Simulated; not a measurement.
# PbSe (Clausthalite, Fm-3m): thermal expansion from first principles, part 2 of 3

Aim: the lattice, expansion, heat capacity and bulk modulus of PbSe (Clausthalite) as it warms.

What experiment has found for this phase:
- heat capacity C_P per formula unit 50 J/mol/K near room temperature (given in “The role of ionized impurity scattering on the thermoelectric performances of rock salt AgPbmSnSe2+m”, 2016, arxiv:1604.03822)

DFT PBE, scalar-relativistic, plane waves, PAW (the session's first sound run).

So far. Step 2 (A first coarse run): The start is under 2.4 GPa at this level and looks like an insulator or semiconductor on this mesh. Step 4 (Relaxing to small residual forces and stress): The residual pressure is 0.0036 GPa, small enough for phonons.

### Step 5. A new level, relaxed again

The functional, the potentials or the cutoff change, so the crystal is relaxed again at the new setting.

This step: DFT PBE+D3(BJ), scalar-relativistic, plane waves, PAW.

Contents of input.yaml:

```yaml
crystal:
  lattice:
    - [0.0, 3.1089437897, 3.1089437897]
    - [3.1089437897, 0.0, 3.1089437897]
    - [3.1089437897, 3.1089437897, 0.0]
  atoms:
    - { symbol: Pb, position: [0.0, 0.0, 0.0] }
    - { symbol: Se, position: [0.5, 0.5, 0.5] }
kpoints:
  mp_grid: { grid: [12, 12, 12] }
hamiltonian:
  xc: pbe
  dispersion: d3bj
scf:
  occupations: { method: fixed }
  lower_state_search: "off"
output:
  forces: true
  stress: true
  eigenvalues: true
relax:
  adjacent_minimum: "off"
  f_tol: 0.001
  max_steps: 60
  cell: { stress_tol: 0.01 }
```

Launch:

```console
dft run input.yaml --threads 4 --pin off --max-ram 16384MiB --backend cpu --events-out ev --progress --plain --runs-dir out
```

Numbers of over 12 decimals in the logs are rounded to 6 here.

Output:

```text
[...]
Crystal: 2 atoms, lattice volume = 60.099 Å³
Basis set: ecut = 420 eV, 1211 PW (Γ), exchange–correlation on 60×60×60 points (8 copies of the dense FFT grid, shifted against one another)
Bands: 19, of which v1, the nominal top of the filled ones, is band 15 counted from 1 (14 counted from 0)
Symmetry: 48 space group operations
[...]
k-points: 72 of 1728
[...]
SCF iter   1: F=—  HF=-17377.325575 eV  |F-HF|=—  |Δ(HF+E_count)|=         —  Δρ=5.95e-4  dr2=2.52e-4  ethr=1.77e-3  ⟨swp⟩=4.4  Hψ=5453  notcnv=0  defer=85
[...]
SCF iter   6: F=-17377.324602 eV  HF=-17377.324602 eV  |F-HF|=1.49e-8  |Δ(HF+E_count)|=   9.58e-8  Δρ=4.80e-6  dr2=1.01e-8  ethr=3.33e-10  ⟨swp⟩=7.9  Hψ=7586  notcnv=0
SCF 1 converged in 6 iterations: F = -17377.324602 eV  dr2 = 1.01e-8
[...]
relax step   1: F+E_penalty+E_count = -17377.32460218 eV  Δ(F+E_penalty+E_count) = +0.000e0 eV  max|allowed force component| = 1.890e-30 eV/Å  Δτ_max = 0.0000 Å  P = -1.879 GPa  Ω = 60.099 Å³  (6 SCF iters, dr2 threshold 1.00e-7 eV, accepted)
Crystal: 2 atoms, lattice volume = 56.909 Å³
Basis set: ecut = 420 eV, 1139 PW (Γ), exchange–correlation on 60×60×60 points (8 copies of the dense FFT grid, shifted against one another)
[...]
SCF iter   5: F=-17377.337783 eV  HF=-17377.337783 eV  |F-HF|=8.96e-8  |Δ(HF+E_count)|=   4.36e-7  Δρ=1.83e-5  dr2=8.47e-8  ethr=6.67e-10  ⟨swp⟩=7.5  Hψ=7408  notcnv=0
SCF 2 converged in 5 iterations: F = -17377.337783 eV  dr2 = 8.47e-8
relax step   2: F+E_penalty+E_count = -17377.33778319 eV  Δ(F+E_penalty+E_count) = -1.318e-2 eV  max|allowed force component| = 8.217e-31 eV/Å  Δτ_max = 0.0000 Å  P = +0.741 GPa  Ω = 56.909 Å³  energy of the carried Pulay correction = +3.257e-4 eV  (5 SCF iters, dr2 threshold 2.00e-7 eV, accepted)
Crystal: 2 atoms, lattice volume = 57.776 Å³
[...]
SCF iter   4: F=-17377.339503 eV  HF=-17377.339503 eV  |F-HF|=3.66e-9  |Δ(HF+E_count)|=   7.69e-7  Δρ=1.13e-5  dr2=7.30e-8  ethr=6.67e-10  ⟨swp⟩=7.1  Hψ=7964  notcnv=0
SCF 3 converged in 4 iterations: F = -17377.339503 eV  dr2 = 7.30e-8
relax step   3: F+E_penalty+E_count = -17377.33950252 eV  Δ(F+E_penalty+E_count) = -1.719e-3 eV  max|allowed force component| = 5.785e-30 eV/Å  Δτ_max = 0.0000 Å  P = -0.062 GPa  Ω = 57.776 Å³  energy of the carried Pulay correction = +2.342e-4 eV  (4 SCF iters, dr2 threshold 2.00e-7 eV, accepted)
[...]
relax step   4: F+E_penalty+E_count = -17377.33952274 eV  Δ(F+E_penalty+E_count) = -2.022e-5 eV  max|allowed force component| = 2.761e-30 eV/Å  Δτ_max = 0.0000 Å  P = -0.001 GPa  Ω = 57.709 Å³  energy of the carried Pulay correction = +2.412e-4 eV  (4 SCF iters, dr2 threshold 9.48e-9 eV, accepted)
[...]
SCF iter   7: F=-17377.339280 eV  HF=-17377.339280 eV  |F-HF|=3.64e-12  |Δ(HF+E_count)|=  3.64e-12  Δρ=9.14e-9  dr2=2.70e-14  ethr=1.00e-12  ⟨swp⟩=7.7  Hψ=6736  notcnv=0
SCF 5 converged in 7 iterations: F = -17377.339280 eV  dr2 = 2.70e-14
relax step   5: F+E_penalty+E_count = -17377.33928033 eV  Δ(F+E_penalty+E_count) = +2.424e-4 eV  max|allowed force component| = 8.217e-31 eV/Å  Δτ_max = 0.0000 Å  P = -0.002 GPa  Ω = 57.709 Å³  stress off target by 2.42e-3 GPa  SCF on the basis re-selected at this cell (its energy is not comparable with the rows above)  (7 SCF iters)
basis re-selected at this cell: Δ(F+E_penalty+E_count) = +2.424e-4 eV, ΔP = -0.001 GPa vs the last step (what re-selecting the basis moved, of the pressure what is left beyond the Pulay correction that the steps carried, after the strain that the cell walked since its last selection, with what the two solves' SCF thresholds leave and, on support functions, any second-order correction that the steps lacked; it is no m [...]
SCF converged after 7 iterations
Free energy (F): -17377.339280 eV
[...]
Internal energy: -17377.339280 eV  (E = F + TS)
E sigma→0 (E₀):  -17377.339280 eV
Fermi energy:    8.925779 eV
[...]
--- Stress (GPa, compression-positive) ---
       -0.002421      -0.000000      -0.000000
       -0.000000      -0.002421      -0.000000
       -0.000000      -0.000000      -0.002421
  P = ⅓ Tr σ = -0.0024 GPa (-0.024 kbar)
--- Band table (eV; the first three rows and the last of 72) ---
  k-point 0: bands = [... 11 lower, 2.6198, 7.0743, 7.0743, 7.0743, 13.6238, 13.6238, 13.6238, 15.4617]
  k-point 1: bands = [... 11 lower, 2.4395, 7.0924, 7.0924, 7.2027, 13.0646, 13.2892, 13.2892, 15.3500]
  k-point 2: bands = [... 11 lower, 1.9758, 7.1464, 7.1464, 7.5158, 12.0565, 12.5849, 12.5849, 15.2624]
  k-point 71: bands = [... 11 lower, 0.9432, 4.7426, 4.7426, 8.1438, 10.8208, 13.8715, 13.8715, 16.6445]
--- Relaxed structure (4 steps of the walk, 4 accepted, 1 SCFs on fresh bases) ---
[...]
cell:  # Å, volume = 57.7089 Å³
    - [0, 3.067169, 3.067169]
    - [3.067169, 0, 3.067169]
    - [3.067169, 3.067169, 0]
  atoms:
    - { symbol: Pb, position: [0, 0, 0] }
    - { symbol: Se, position: [0.5, 0.5, 0.5] }
```

It took 4.6 s on 4 threads of Arm Neoverse V2, shared host; peak memory 0.42 GiB; 17 s of CPU time.

Step by step:

| step | energy less that of the first step (eV) | largest force component (eV/Å) | pressure (GPa) | volume (Å³) |
| --- | --- | --- | --- | --- |
| 1 | 0.0000 | 0.0000 | -1.88 | 60.10 |
| 2 | -0.0132 | 0.0000 | 0.74 | 56.91 |
| 3 | -0.0149 | 0.0000 | -0.06 | 57.78 |
| 4 | -0.0149 | 0.0000 | 0.00 | 57.71 |
| 5* | -0.0147 | 0.0000 | 0.00 | 57.71 |

Relaxation steps marked * repeat the geometry before them on a plane-wave basis chosen anew for their cell, so energy and pressure can jump there.

The run keeps the 48 symmetry operations that it works with, so distortions that break them were not tested.

| conventional cell, symmetrised | before | after | change |
| --- | --- | --- | --- |
| a (Å) | 6.218 | 6.134 | -1.3 % |
| b (Å) | 6.218 | 6.134 | -1.3 % |
| c (Å) | 6.218 | 6.134 | -1.3 % |
| volume (Å³/atom) | 30.05 | 28.85 | -4.0 % |

The relaxed structure:

```xyz
2
Lattice="0.0000 3.0672 3.0672 3.0672 0.0000 3.0672 3.0672 3.0672 0.0000" Properties=species:S:1:pos:R:3 pbc="T T T"
Pb    0.0000    0.0000    0.0000
Se    3.0672    3.0672    3.0672
```

This step gave:

* pressure: -0.002421 GPa
* gap on the k-mesh: 0.3071 eV
* volume per atom: 28.85 Å³/atom

The residual pressure is -0.0024 GPa, small enough for phonons.

### Step 6. The quasi-harmonic study

The study relaxes the crystal at several strains, solves the phonons on some of them and minimises the free energy at each temperature (static energy, vibrations, the electrons in a metal, and PV under a set pressure); the q-mesh sets how far the force constants reach.

input.yaml, the sections that differ from step 5:

```yaml
crystal:
  lattice:
    - [0.0, 3.0671687854, 3.0671687854]
    - [3.0671687854, 0.0, 3.0671687854]
    - [3.0671687854, 3.0671687854, 0.0]
  atoms:
    - { symbol: Pb, position: [0.0, 0.0, 0.0] }
    - { symbol: Se, position: [0.5, 0.5, 0.5] }
output:
  eigenvalues: true
phonons:
  method: dfpt
  qmesh: [4, 4, 4]
  temperatures: { t_max: 800.0, t_step: 50 }
  thermal_expansion: {}
# kpoints, hamiltonian, scf: as in step 5
# relax: removed
```

Output:

```text
[...]
Crystal: 2 atoms, lattice volume = 57.709 Å³
Basis set: ecut = 487.2 eV, 1411 PW (Γ), exchange–correlation on 64×64×64 points (8 copies of the dense FFT grid, shifted against one another)
Bands: 19, of which v1, the nominal top of the filled ones, is band 15 counted from 1 (14 counted from 0)
Symmetry: 48 space group operations
[...]
k-points: 72 of 1728
[...]
SCF iter   1: F=—  HF=-17377.341022 eV  |F-HF|=—  |Δ(HF+E_count)|=         —  Δρ=6.06e-4  dr2=2.14e-4  ethr=1.77e-3  ⟨swp⟩=4.7  Hψ=5539  notcnv=0  defer=109
[...]
SCF iter   9: F=-17377.340178 eV  HF=-17377.340178 eV  |F-HF|=2.91e-11  |Δ(HF+E_count)|=  2.55e-10  Δρ=1.83e-7  dr2=1.81e-11  ethr=1.00e-12  ⟨swp⟩=5.7  Hψ=8625  notcnv=0
SCF 1 converged in 9 iterations: F = -17377.340178 eV  dr2 = 1.81e-11
[...]
relax step   1: F+E_penalty+E_count = -17377.34017762 eV  Δ(F+E_penalty+E_count) = +0.000e0 eV  max|allowed force component| = 1.545e-30 eV/Å  Δτ_max = 0.0000 Å  (9 SCF iters, accepted)
SCF converged after 9 iterations
Free energy (F): -17377.340178 eV
[...]
Internal energy: -17377.340178 eV  (E = F + TS)
E sigma→0 (E₀):  -17377.340178 eV
Fermi energy:    8.925615 eV
[...]
--- Stress (GPa, compression-positive) ---
       -0.002439       0.000000      -0.000000
       -0.000000      -0.002439      -0.000000
        0.000000      -0.000000      -0.002439
  P = ⅓ Tr σ = -0.0024 GPa (-0.024 kbar)
--- Band table (eV; the first three rows and the last of 72) ---
  k-point 0: bands = [... 11 lower, 2.6196, 7.0743, 7.0743, 7.0743, 13.6238, 13.6238, 13.6238, 15.4615]
  k-point 1: bands = [... 11 lower, 2.4393, 7.0923, 7.0923, 7.2026, 13.0646, 13.2892, 13.2892, 15.3498]
  k-point 2: bands = [... 11 lower, 1.9757, 7.1463, 7.1463, 7.5157, 12.0565, 12.5849, 12.5849, 15.2622]
  k-point 71: bands = [... 11 lower, 0.9430, 4.7426, 4.7426, 8.1437, 10.8208, 13.8714, 13.8714, 16.6444]
── thermal expansion: 3 new cells, 3 in all ──
thermal expansion: variable-cell relaxation of cell 1
thermal expansion: relaxation of cell 1
thermal expansion: relaxation of cell 2
thermal expansion: relaxation of cell 3
── thermal expansion: 2 new cells, 5 in all ──
thermal expansion: relaxation of cell 4
thermal expansion: electrons of cell 4
thermal expansion: phonons of cell 4
thermal expansion: relaxation of cell 5
thermal expansion: electrons of cell 1
thermal expansion: electrons of cell 2
thermal expansion: electrons of cell 3
thermal expansion: electrons of cell 5
thermal expansion: phonons of cell 5
── thermal expansion: 6 new cells, 11 in all ──
thermal expansion: relaxation of cell 6
thermal expansion: relaxation of cell 7
thermal expansion: relaxation of cell 8
thermal expansion: relaxation of cell 9
thermal expansion: relaxation of cell 10
thermal expansion: relaxation of cell 11
thermal expansion: electrons of cell 6
thermal expansion: electrons of cell 7
thermal expansion: electrons of cell 8
thermal expansion: electrons of cell 9
thermal expansion: electrons of cell 10
thermal expansion: electrons of cell 11
thermal expansion: phonons of cell 6
thermal expansion: phonons of cell 7
thermal expansion: phonons of cell 8
── thermal expansion: 1 new cells, 12 in all ──
thermal expansion: relaxation of cell 12
thermal expansion: electrons of cell 12
thermal expansion: phonons of cell 12
WARN: thermal expansion: vibrations_at_or_below_zero in the phonons of 2 cells: 8, 12
--- Relaxed structure (1 steps of the walk, 1 accepted, 0 SCFs on fresh bases) ---
  F+E_penalty+E_count = -17377.34017762 eV   max|allowed force component| = 1.545e-30 eV/Å
  atoms:
    - { symbol: Pb, position: [0.0, 0.0, 0.0] }
    - { symbol: Se, position: [0.5, 0.5, 0.5] }
--- Thermal expansion: 12 cells in 4 rounds, 0 GPa ---
  no lower state was looked for at cell 4: scf.lower_state_search: off
  without vibrations: a 4.33756, b 4.33756, c 4.33756 Å, V 57.7062 Å³, B 51.57 GPa
  at 0 K: a 4.34263, b 4.34263, c 4.34263 Å, V 57.9085 Å³, B 50.81 GPa
  zero-point expansion: a +0.117, b +0.117, c +0.117, V +0.351 %
      T/K        a/Å        b/Å        c/Å       V/Å³ | expansion of a, b, c, V (1e-6/K)   | that of V in the mean from 25 °C | C_P, C_V (J/mol K of the cell) | B_T, B_S (GPa)
     0.00    4.34263    4.34263    4.34263    57.9085 |    0.00    0.00    0.00    0.00 |   52.81 |     0.000     0.000 |    50.81    50.81
   100.00    4.34720    4.34720    4.34720    58.0919 |   17.88   17.88   17.88   53.64 |   63.74 |    44.371    43.877 |    49.09    49.64
   200.00    4.35586    4.35586    4.35586    58.4394 |   21.46   21.46   21.46   64.39 |   68.48 |    49.629    48.282 |    46.15    47.44
   298.15    4.36566    4.36566    4.36566    58.8349 |   24.45   24.45   24.45   73.34 |       - |    51.591    49.171 |    42.59    44.69
   350.00    4.37141    4.37141    4.37141    59.0678 |   26.41   26.41   26.41   79.24 |   76.34 |    52.532    49.374 |    40.40    42.99
   450.00    4.38406    4.38406    4.38406    59.5817 |   31.79   31.79   31.79   95.38 |   83.59 |    54.790    49.587 |    35.42    39.14
   550.00    4.39993    4.39993    4.39993    60.2312 |   41.63   41.63   41.63  124.90 |   94.23 |    58.740    49.699 |    29.05    34.33
   650.00    4.42278    4.42278    4.42278    61.1747 |   67.03   67.03   67.03  201.09 |  113.03 |    69.284    49.769 |    20.15    28.06  11 % outside the cells
   750.00  the crystal comes to no rest above 700 K within reach of its cells
   800.00  the crystal comes to no rest above 700 K within reach of its cells
  the static fit leaves 0.000 meV an atom of the energies and, of the stresses, 0.000 GPa of each cell's largest along a strain (root mean squares over the cells), whose Pulay part it has at -0.004 GPa
  vibrations' free energy: its fit passes through its cells
  it lacks s^4 (s along the path, t across it), for the cells that are left out
  the electrons' free energy at temperature is in it; its fit leaves 0.0004 meV an atom at the most
  free energies summed between the sampled wave vectors
  estimated error of the fitted expansion in any direction: up to 2207.423e-6/K, at 650 K, with few degrees of freedom (an estimate, not a bound: it was exceeded on models of known expansion)
  the energies and the vibrations are of d3bj (s6 = 1.0, s8 = 0.7875, a1 = 0.4289, a2_bohr = 4.4407) at the weights and the pressure of the crystal at rest
  by sums over the sampled wave vectors an expansion of the volume parts by up to 162.92e-6/K
  by a static energy of one degree less an expansion of the volume parts by up to 0.51e-6/K
  vibrations at or below zero in cell 8 at the wave vectors that are sampled (0.047 modes a cell, the lowest at -19.9 cm⁻¹): the cell is left out of the free energy
  vibrations at or below zero in cell 8 between the wave vectors that are sampled (0.004 modes a cell, the lowest at -19.9 cm⁻¹): the cell is left out of the free energy
[...]
the FFT grids of the static calculations differ: 32 × 32 × 32, 36 × 36 × 36
  band gaps on the cells' k-points are 0.205 to 0.576 eV
  vibrations_at_or_below_zero in the phonons of 2 cells: 8, 12
```

It took 65 min on 4 threads; peak memory 5.2 GiB; 4.2 h of CPU time.

Numbers from this step:

```
pressure                                         : -0.002439 GPa
gap on the k-mesh                                : 0.3072 eV
volume expansion coefficient at 298 K            : 73.34 1e-6/K
C_P at 298 K                                     : 25.80 J/mol-atom/K
entropy at 298 K                                 : 51.46 J/mol-atom/K
isothermal bulk modulus at 298 K                 : 42.59 GPa
Grüneisen parameter at 298 K                     : 2.251
volume at 298 K                                  : 29.42 Å³/atom
principal linear expansion coefficients at 298 K : 24.45, 24.45, 24.45 1e-6/K
```

(Part 2 of 3 ends here.)

[Logs are printed without paths, hosts, clocks, repeated set-up lines and the standing remarks that a program may print on its own settings, such as how far it seeks lower states.]

[Hosts, paths, dates, database ids (printed as entryN), source tags and the programs' standing remarks are cut or masked in the printed files.]

[A step with changed settings may run another functional than the one named; its input shows which.]
